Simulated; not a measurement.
Calculated with an electronic-structure code: SnAu₅, settings compared

input.yaml:

```yaml
crystal:
  lattice:
    - [2.5543, 4.424175, 0.0]
    - [-2.5543, 4.424175, 0.0]
    - [-2.5543, 1.474722, 4.793245]
  atoms:
    - { symbol: Au, position: [0.6693, 0.6614, 0.0079] }
    - { symbol: Au, position: [0.3307, 0.3386, 0.9921] }
    - { symbol: Sn, position: [0.0, 0.0, 0.0] }
    - { symbol: Au, position: [0.5, 0.6736, 0.5001] }
    - { symbol: Au, position: [0.8264, 0.9999, 0.5001] }
    - { symbol: Au, position: [0.1737, 0.3263, 0.5001] }
  symmetry: { tolerance: 0.0003 }
kpoints:
  mp_grid: { grid: [5, 5, 5], shift: [0, 0, 0] }
magnetization:
  spin_polarized: false
scf:
  occupations: { method: fermi_dirac }
hamiltonian:
  pseudopotentials: { kind: paw }
  xc: pbe
basis:
  ecutwfc: 420
output:
  forces: true
  stress: true
  eigenvalues: true
  write_density: true
  write_potential: true
  elf: true
  volumetric_format: npy
```

The command:

```bash
dft run input.yaml --threads 1 --pin off --max-ram 2560MiB --backend cpu --events-out ev --progress --plain --runs-dir out
```

Origin of the cell: a database entry, scaled a little.

The smearing width isn't typed, so it takes its default of 0.1 eV.

Output of this run (shortened):

```
Warning: the atoms were moved onto the symmetric positions of the space group found under crystal.symmetry.tolerance 3.0e-4 (fractional; no operation is sought that the atoms, as they stand i […]
Pseudopotentials: kind: paw
Pseudopotential: Au, paw, valence charge 19, recommended cutoff 420 eV (normal), Au.paw
Pseudopotential: Sn, paw, valence charge 14, recommended cutoff 420 eV (normal), Sn.paw
Functional definition: PBE
  exchange = pbe_x(kappa = kappa, mu = beta*pi^2/3)
  correlation = pbe_c(beta = beta)
Crystal: 6 atoms, lattice volume = 108.334 Å³
Basis set: ecut = 420 eV, 2147 PW (Γ), exchange–correlation on 72×72×80 points (8 copies of the dense FFT grid, shifted against one another)
Bands: 66, of which v1, the nominal top of the filled ones, is band 55 counted from 1 (54 counted from 0)
Symmetry: 6 space group operations
Space group: R32 (ITA 155), of the structure as read, at distance tolerance 1.4e-3 Å
[… 5 lines left out …]
Initial density: superposition of atomic densities (neutral atoms: chi_scale 0, normalization atom), corrected by the library's trained network
Functional: x = pbe(κ = 0.804, μ = 0.219515), c = pbe(β = 0.066725)
SCF iter   1: F=—  HF=-71771.036265 eV  Δρ=3.21e-3  dr2=6.36e-3  defer=20
SCF iter   2: F=—  HF=-71771.037483 eV  Δρ=1.78e-3  dr2=1.85e-3  defer=29
SCF iter   3: F=—  HF=-71771.037771 eV  Δρ=3.47e-4  dr2=1.17e-4  defer=29
SCF iter   4: F=—  HF=-71771.037765 eV  Δρ=8.78e-5  dr2=8.76e-6  defer=29
SCF iter   5: F=—  HF=-71771.037768 eV  Δρ=1.88e-5  dr2=5.37e-7  defer=29
SCF iter   6: F=-71771.037768 eV  HF=-71771.037768 eV  Δρ=7.16e-6  dr2=4.97e-8
SCF 1 converged in 6 iterations: F = -71771.037768 eV  dr2 = 4.97e-8
SCF converged after 6 iterations
Free energy (F): -71771.037768 eV
Harris-Foulkes:  -71771.037768 eV  (|F-HF|=3.35e-8)
Internal energy: -71770.970550 eV  (E = F + TS)
E sigma→0 (E₀):  -71771.004159 eV
Entropy (-TS):   -0.067218 eV (-11.203 meV/atom)
Fermi energy:    19.236518 eV
--- Per-component energies (eV) ---
  E_band       = -1155.419842
  E_kinetic    = 3213.566293
  E_local      = -9655.577508  (includes V_loc(G=0)·N_el)
  E_nonlocal   = 337.994823
  E_hartree    = 4294.138218
  E_xc         = -1524.120359
  E_vxc        = -1474.433076  (∫ρ·V_xc dr)
  E_paw        = -52671.231989  (= ΣΔE_a)
  E_vpaw       = -2165.246535  (= ΣTr[D̂ρ^β])
  E_aug_tail   = 0.007106  (compensation charges beyond the density's cutoff)
  E_ewald      = -15765.747134
  E_smearing   = -0.067218  (= −TS)
  Σ components = -71771.037768   (vs F -71771.037768, Δ=0.00e0)
--- Forces (eV/Å), atoms counted from 1 ---
  atom   1  Au     0.000000    -0.000000     0.052452
  atom   2  Au    -0.000000     0.000000    -0.052452
  atom   3  Sn     0.000000    -0.000000    -0.000000
  atom   4  Au     0.044085    -0.076357    -0.000000
  atom   5  Au     0.044085     0.076357     0.000000
  atom   6  Au    -0.088170    -0.000000     0.000000
  max |Σ_I F_I| component: 2.78e-17 eV/Å
--- Stress (GPa, compression-positive) ---
        7.646331      -0.000000       0.000000
       -0.000000       7.646331       0.000001
        0.000000       0.000001       3.876729
  P = ⅓ Tr σ = 6.3898 GPa (63.898 kbar)
```

The same input was run again with these changes:

1. `scf.lower_state_search` default → light; `hamiltonian.pseudopotentials` { kind: paw } → { kind: nc, accuracy: standard }
2. `hamiltonian.hubbard` default → { sites: [{ species: Au, l: d, u_eff: 1.0 }], double_counting: fll }; `hamiltonian.xc` pbe → lda; `scf.algorithm` default → density_mixing
3. `scf.occupations.method` fermi_dirac → tetrahedron
4. `basis.ecutwfc` 420 → "600 eV"

```json
{"run": "base", "end": "converged", "SCF iterations": "6", "P (GPa)": "6.39", "max force component (eV/Å)": "0.088", "moment (μB)": "–", "ΔE(σ→0) (meV/atom)": "0"}
{"run": "1", "end": "converged", "SCF iterations": "9", "P (GPa)": "6.66", "max force component (eV/Å)": "0.190", "moment (μB)": "–", "ΔE(σ→0) (meV/atom)": "–"}
{"run": "2", "end": "converged", "SCF iterations": "9", "P (GPa)": "-4.58", "max force component (eV/Å)": "0.059", "moment (μB)": "–", "ΔE(σ→0) (meV/atom)": "–"}
{"run": "3", "end": "converged", "SCF iterations": "6", "P (GPa)": "6.23", "max force component (eV/Å)": "0.109", "moment (μB)": "–", "ΔE(σ→0) (meV/atom)": "0.31"}
{"run": "4", "end": "converged", "SCF iterations": "6", "P (GPa)": "6.39", "max force component (eV/Å)": "0.088", "moment (μB)": "–", "ΔE(σ→0) (meV/atom)": "-1.40"}
```

Energies are compared only where functional, datasets, charge and starting cell are the same.

Caveats of the base run: no moments, though an odd count or open d shells may carry them; no spin-orbit coupling, though heavy elements are present; the k mesh is coarse if the cell is a metal.

Run 1: the cutoff lies below the datasets' advice.
Run 3: forces and stress under tetrahedra may miss the slope of the energy.

The base run ran for 18 s on 1 thread of Arm Neoverse V1, on a shared host, peak memory 0.4 GiB, from the program's own first density.
